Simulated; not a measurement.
## A vibration from a frozen displacement in ZnNi

Level of theory: DFT PBEsol, scalar-relativistic, plane waves, PAW. Settings: plane waves to 420 eV, k-mesh 18×18×14 (Γ-centred), Gaussian smearing 0.15 eV. No spin polarisation. A magnetic state may lie lower. Energies are free energies at this smearing, counted from the undisturbed cell; pressure is positive in compression.

Zero of the scan (as given, not relaxed at this level; it stands at -9.1 GPa, and it needn't be the usual structure):

```
CELL_PARAMETERS angstrom
2.75418 0.00000 0.00000
0.00000 2.75418 0.00000
0.00000 0.00000 3.21400
ATOMIC_POSITIONS crystal
Zn 0.50000 0.50000 0.50000
Ni 0.00000 0.00000 0.00000
```

Every Ni atom is moved by x along the Cartesian unit vector (-0.545, -0.545, -0.636); the cell and all other atoms stay fixed. The cell's volume is 24.38 Å³; the moved atoms weigh 58.693 u together and the others 65.380 u. Some rows repeat others by symmetry and weren't run.

```csv
x (Å),ΔE (meV/cell),total force on the moved atoms along the move (eV/Å),pressure (GPa)
-0.3000,268.80,2.0078,-2.6946
-0.2625,200.06,1.6652,-4.2668
-0.2250,143.42,1.3615,-5.5928
-0.1875,97.55,1.0897,-6.6888
-0.1500,61.38,0.8431,-7.5685
-0.1125,34.07,0.6160,-8.2423
-0.0750,15.00,0.4030,-8.7183
-0.0375,3.73,0.1992,-9.0018
0.0000,0.00,0.0000,-9.0960
0.0375,3.73,-0.1992,-9.0018
0.0750,15.00,-0.4030,-8.7183
0.1125,34.07,-0.6160,-8.2423
0.1500,61.38,-0.8431,-7.5685
0.1875,97.55,-1.0897,-6.6888
0.2250,143.42,-1.3615,-5.5928
0.2625,200.06,-1.6652,-4.2668
0.3000,268.80,-2.0078,-2.6946
```

**Question.** What frequency belongs to this motion?

**Answer.** The force constant is k = −dF/dx = 5.312 eV/Å², from the parabola through x = -0.0375, 0 and 0.0375. In every cell the moved atoms swing against the rest, so the mass is μ = m₁m₂/(m₁ + m₂) = 30.928 u, and ν̃ = 521.5 cm⁻¹ × √(|k|/μ) = 216 cm⁻¹, at this cell's pressure of -9.1 GPa. The pattern needn't be a normal mode: ν̃² is then a weighted mean of the squared nonzero frequencies at the zone centre of this cell, so it lies between the lowest and the highest of them.

**Question.** How far does the harmonic law reach?

**Answer.** At x = -0.300 Å, kx²/2 = 239.05 meV against the computed 268.80 meV (+12.4 %): the well stiffens in this direction at large amplitude.

**Question.** The pressure changes with x². What does that say about the frequency under compression?

**Answer.** With E = k(V)x²/2, k ∝ V^(−2γ) and x scaling with the cell as V^(1/3), P − P0 = −∂E/∂V = (2γ − 2/3) ΔE/V. At x = 0.0750 Å, V(P − P0) = 24.38 × 0.37775 / 160.2 eV = 57.48 meV and ΔE = 15.00 meV, so γ = 1/3 + V(P − P0)/(2ΔE) = 2.25. This is the Grüneisen parameter of the motion under uniform scaling of the cell: shrinking the cell evenly by 1 % in volume raises the frequency by about 2.25 %.

In a metal these slopes depend on the k mesh and the smearing.

Cost: 9 runs of about 5.2 core-minutes in all, on Arm Neoverse V2 (shared hosts).